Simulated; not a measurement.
## MnIr: single point with PBE

The system is MnIr.

```
Ir Mn
1.0
     2.72590    0.00000    0.00000
     0.00000    2.72590    0.00000
     0.00000    0.00000    3.64300
Ir Mn
1 1
Cartesian
  0.0000 0.0000 0.0000
  1.3629 1.3629 1.8215
```

| Property | Result |
| --- | --- |
| Program | unnamed code |
| Task | single point |
| Functional | PBE |
| Potentials or basis | all-electron LAPW, scalar-relativistic |
| Cutoff | 280 eV (chosen from the basis error) |
| Basis error allowed | 0.001 eV/atom |
| k mesh | 10 × 10 × 7 |
| Occupations | fermi-dirac, width 0.05 eV |
| Spin | collinear spin, program default start, total moment locked |
| Fixed moment | 0 μB |

| Item | Value |
| --- | --- |
| Absolute moment | 0.00 μB per cell |

Wall time 2.6 min on 2 threads of Intel(R) Xeon(R) Processor @ 2.50GHz (Skylake/Cascade Lake), with other jobs on the host, peak memory 0.73 GiB.

Caveat: the total moment is fixed, so each spin has its own Fermi level. The run has no spin-orbit coupling, so splittings on Ir are missing.
